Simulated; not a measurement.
Relax this structure to zero stress and force, keeping its symmetry:

```yaml
crystal:
  lattice:
    - [3.26300, 0.00000, 0.00000]
    - [0.00000, 3.26300, 0.00000]
    - [0.00000, 0.00000, 3.26300]
  atoms:
    - { symbol: Zr, position: [0.50000, 0.50000, 0.50000] }
    - { symbol: Os, position: [0.00000, 0.00000, 0.00000] }
```

Computed with DFT PBE, scalar-relativistic, plane waves, PAW.

Plane waves to 420 eV, a k mesh through Γ of 14×14×14 on the computed 2-atom cell and Gaussian smearing (0.10 eV); no spin polarisation.

Q: What does it relax to?

A: The volume goes up by 0.31 Å³/atom to 17.68 Å³/atom, and the energy falls by 3.6 meV/atom. Final structure:
```cif
data_structure
_symmetry_space_group_name_H-M 'P 1'
_symmetry_Int_Tables_number 1
_cell_length_a 3.2822
_cell_length_b 3.2822
_cell_length_c 3.2822
_cell_angle_alpha 90.000
_cell_angle_beta 90.000
_cell_angle_gamma 90.000
_cell_volume 35.36
loop_
_atom_site_label
_atom_site_type_symbol
_atom_site_fract_x
_atom_site_fract_y
_atom_site_fract_z
_atom_site_occupancy
Zr1 Zr 0.50000 0.50000 0.50000 1
Os1 Os 0.00000 0.00000 0.00000 1
```

Course of the relaxation (steps run on the plane waves of an earlier cell, and the basis is chosen afresh near the end, so energy and pressure can step there; trial steps that raised the energy were taken back; energies are free energies):

```
step E − E_final (meV/atom) P (GPa) V (Å³/atom)
   1                     3.6     3.83        17.37
   2                    31.1    -9.83        18.63
   3                     0.1    -0.34        17.71
   4                     0.1    -0.01        17.68
   5                     0.0    -0.01        17.68
```

Spin–orbit coupling is left out, which can shift energies with elements as heavy as these.

Run time: a run of the PBE cell relaxation behind this (2 atoms in its input) took 21 s on one thread of Arm Neoverse V1. The command was `dft run input.yaml --threads 1 --pin off --max-ram 2560MiB --backend cpu --events-out ev --progress --plain --runs-dir out`. The host was shared, so the time is rough. The program was a development build.
